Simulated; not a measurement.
# Field gradients of K3B6BrO10 from run to run

Cell of run 1: a refined structure from the COD, atoms as given.

Space group R3m:H (No. 160); a = 10.1252, c = 8.8687 Å, γ = 120.00°.

```csv
site,Wyckoff,site symmetry,x,y,z
K,9b,.m,0.8469,0.6938,0.2164
B4,9b,.m,0.0871,0.1741,0.5452
B7,9b,.m,0.2997,0.1499,0.6611
Br,3a,3m,0.0000,0.0000,0.9950
O11,3a,3m,0.0000,0.0000,0.5512
O12,9b,.m,0.1115,0.8885,0.3891
O15,18c,1,0.2327,0.2336,0.6246
```

One atom of each set is listed; the run and its k-mesh use a cell of 20 atoms with edges of 6.55, 6.55, 6.55 Å.

Relaxed positions (PBE, cell held):

K (0.8466, 0.6933, 0.2154)
B4 (0.0872, 0.1745, 0.5457)
B7 (0.3007, 0.1503, 0.6608)
Br (0.0000, 0.0000, 0.9990)
O11 (0.0000, 0.0000, 0.5538)
O12 (0.1105, 0.8895, 0.3880)
O15 (0.2338, 0.2349, 0.6245)

All runs are DFT with the program (plane waves and PAW, scalar-relativistic unless spin–orbit coupling is named, Γ-centred meshes, Fermi–Dirac smearing where given) in this cell.

Run 1: PBE, atoms as given; 420 eV, 4×4×4 k-points, smearing 0.02 eV.
Run 2: PBE, atoms relaxed; 420 eV, 4×4×4 k-points, smearing 0.02 eV.
Run 3: r2SCAN, at the relaxed atoms; 500 eV, 4×4×4 k-points, smearing 0.02 eV.

Problem. What does each run give, and what moves the gradients most?

Solution. 

```
run   K V_zz (η)  B7 V_zz (η)   Br V_zz (η)  O12 V_zz (η)  O15 V_zz (η)
  1  1.51 (0.33)  2.45 (0.06)  -3.04 (0.00)  10.56 (0.84)   8.30 (0.05)
  2  1.50 (0.30)  2.45 (0.07)  -3.25 (0.00)  10.54 (0.87)   8.34 (0.03)
  3  1.52 (0.30)  2.60 (0.06)  -2.74 (0.00)  10.57 (0.89)   8.36 (0.03)
```

V_zz in 10²¹ V/m²; 5 of the 7 sets of like atoms are followed. Against run 1, the gradient tensors on these sites move by at most 0.21 in run 2 (Br), 0.30 in run 3 (Br). Taken one at a time, the functional (r2SCAN with its higher cutoff) moves the tensors on these sites by up to 0.51 (largest principal value of the change, on Br), the positions of the atoms (as given or relaxed) by 0.21 (Br).

In runs 1, 3 the atoms aren't at the calculated equilibrium (largest force 0.27, 0.30 eV/Å).

Run times: 3 timed runs behind this (inputs of 20 atoms) needed 42 to 97 s of wall time each, on one thread of Arm Neoverse V1. Launch command: `dft run input.yaml --threads 1 --pin off --max-ram 2560MiB --backend cpu --events-out ev --progress --plain --runs-dir out`. The hosts were shared, so the times are rough. The program was a development build.
